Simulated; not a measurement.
A plane-wave DFT run (scalar-relativistic PAW potentials unless the input names others): input and command.

```yaml
crystal:
  lattice:
    - [-2.5228918215, 2.5228918215, 2.5228918215]
    - [2.5228918215, -2.5228918215, 2.5228918215]
    - [2.5228918215, 2.5228918215, -2.5228918215]
  atoms:
    - { symbol: K, position: [0.0, 0.0, 0.0] }
basis:
  ecutwfc: 420
kpoints:
  mp_grid: { grid: [12, 12, 12] }
hamiltonian:
  xc: lda
  hubbard: { sites: [{ species: K, l: f, u_eff: 4.0 }] }
scf:
  occupations: { method: gaussian, width: 0.1 }
  max_iter: 75
output:
  forces: true
  eigenvalues: true
  stress: true
```

```bash
dft run input.yaml --threads 4 --pin off --max-ram 8192MiB --backend cpu --events-out ev --progress --plain --runs-dir out
```

Will this input run?

The program refuses it, because of a U on a shell that isn't there (hamiltonian.hubbard: not typed → {"sites": [{"species": "K", "l": "f", "u_eff": 4.0}]}). Without that key it is accepted.

Abridged log:
```
Error: inconsistent input (hamiltonian.hubbard.sites[].l, hamiltonian.hubbard.sites[].shell): the file of K doesn't list 4f, and it can't be added: PBE doesn't bind the shell 4f of the free atom, whose level lies at +0.87 eV. Type an atom or ion with it (hamiltonian.pseudopotentials.projection_atoms), take another file or name another shell
```